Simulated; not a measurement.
Th:

```
CELL_PARAMETERS angstrom
-2.05500 2.05500 2.05500
2.05500 -2.05500 2.05500
2.05500 2.05500 -2.05500
ATOMIC_POSITIONS crystal
Th 0.00000 0.00000 0.00000
```

This isn't the form of Th at room conditions, which is fcc.

| Item | Value |
| --- | --- |
| Program | unnamed code |
| Task | single point |
| Functional | PBE |
| Potentials or basis | all-electron LAPW, scalar-relativistic |
| Cutoff | 132 eV (chosen from the basis error) |
| Basis error allowed | 0.001 eV/atom |
| k mesh | 9 × 9 × 9 |
| Occupations | fermi-dirac, width 0.05 eV |
| Spin | no spin polarisation |

On this cell: pressure -3.4 GPa; band gap on the k mesh none (metal or under the smearing width).

The same run follows on a disturbed copy (cell strained at random at fixed volume):

```
CELL_PARAMETERS angstrom
-2.12731 1.99223 2.09687
2.06581 -1.98663 2.02975
2.14493 2.00424 -2.09126
ATOMIC_POSITIONS crystal
Th 0.00866 0.00143 0.01194
```

Task: What changes?

Result: The energy (extrapolated to zero smearing) moves by -4.9 meV/atom; pressure -3.4 GPa; band gap on the k mesh none (metal or under the smearing width).

Stress tensor (GPa, compression positive):
```
-2.50 -0.17  0.64
-0.17 -4.58 -0.05
 0.64 -0.05 -3.02
```

The energy falls, though the first cell shows no forces: that form is unstable against this distortion, unless noise or another electronic state is at work.

Caveats: spin-orbit coupling is left out, which moves the levels of the heavy elements.

Time and hardware: of two timed runs behind this (PBE single point), the shorter took 2.6 s of wall time and the longer 14 s, on 2 threads of Arm Neoverse V1. Launch command: `dft run input.yaml --threads 2 --pin off --max-ram 6144MiB --backend cpu --events-out ev --progress --plain --runs-dir out`. The hosts were shared, and the program was a development build.
